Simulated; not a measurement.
# HfRu: a single-point run

Aim: a sound single-point run of HfRu. The structure is shown as the input types it.

Program: an electronic-structure code. Level of theory: DFT, LDA, PAW with the program's default frozen-core files, scalar-relativistic. These are calculated values, not measurements.

1 further run of the same task is left out (it didn't finish). Runs told in other sessions of the task aren't counted.

## 1. Starting point

The structure is cubic, space group Pm-3m (No. 221). The conventional cell has a = 3.225 Å, b = 3.225 Å, c = 3.225 Å, α = 90.00°, β = 90.00°, γ = 90.00°. Around Hf (site symmetry m-3m) lie 8 Ru at 2.79 Å. Ru (site symmetry m-3m) has 8 Hf at 2.79 Å in its first shell of neighbours.

Structure file:

```xyz
2
Lattice="3.2250 0.0000 0.0000 0.0000 3.2250 0.0000 0.0000 0.0000 3.2250" Properties=species:S:1:pos:R:3 pbc="T T T"
Hf    0.0000    0.0000    0.0000
Ru    1.6125    1.6125    1.6125
```

## 2. Input and run

File input.yaml:

```yaml
crystal:
  lattice:
    - [3.225, 0.0, 0.0]
    - [0.0, 3.225, 0.0]
    - [0.0, 0.0, 3.225]
  atoms:
    - { symbol: Hf, position: [0.0, 0.0, 0.0] }
    - { symbol: Ru, position: [0.5, 0.5, 0.5] }
kpoints:
  mp_grid: { grid: [11, 11, 11] }
  band_path:
    path:
      - [0.0, 0.0, 0.0]
      - [0.0, 0.5, 0.0]
      - [0.5, 0.5, 0.0]
      - [0.0, 0.0, 0.0]
      - [0.5, 0.5, 0.5]
      - [0.0, 0.5, 0.0]
      - [0.5, 0.5, 0.5]
      - [0.5, 0.5, 0.0]
    npoints: 5
scf:
  occupations: { method: fermi_dirac, width: 0.08 }
  max_iter: 60
hamiltonian:
  xc: lda
  pseudopotentials: { kind: paw }
output:
  forces: true
  stress: true
  eigenvalues: true
  efg: { contact_densities: true }
magnetization:
  spin_polarized: true
  initial_magnetization: 7
```

Launch:

```
$ dft run input.yaml --threads 1 --pin off --max-ram 2048MiB --backend cpu --events-out ev --progress --plain --runs-dir out
```

What happens when this is run?

This run ends as converged, with warnings (given moment on shells, gradients without spin orbit, seeded moment not kept). Its log warns: «where an SCF of this run starts from atoms to list the orders of its open shells, Hf (site 0, from 0) starts with 2.00 μB on its 5d shell ...»

In the input, magnetization.spin_polarized is true; magnetization.initial_magnetization is 7. A typed moment is only a start; here the run ends at the energy of the run without it (within 1 meV an atom), so the result stands.

No remedy is needed.

Cost: of two timed runs behind this (inputs of 2 atoms), the shorter took 2.5 s of wall time and the longer 4.7 s, on one thread of AMD EPYC 9R45 (Zen 5). The hosts were shared, and the program was a development build.
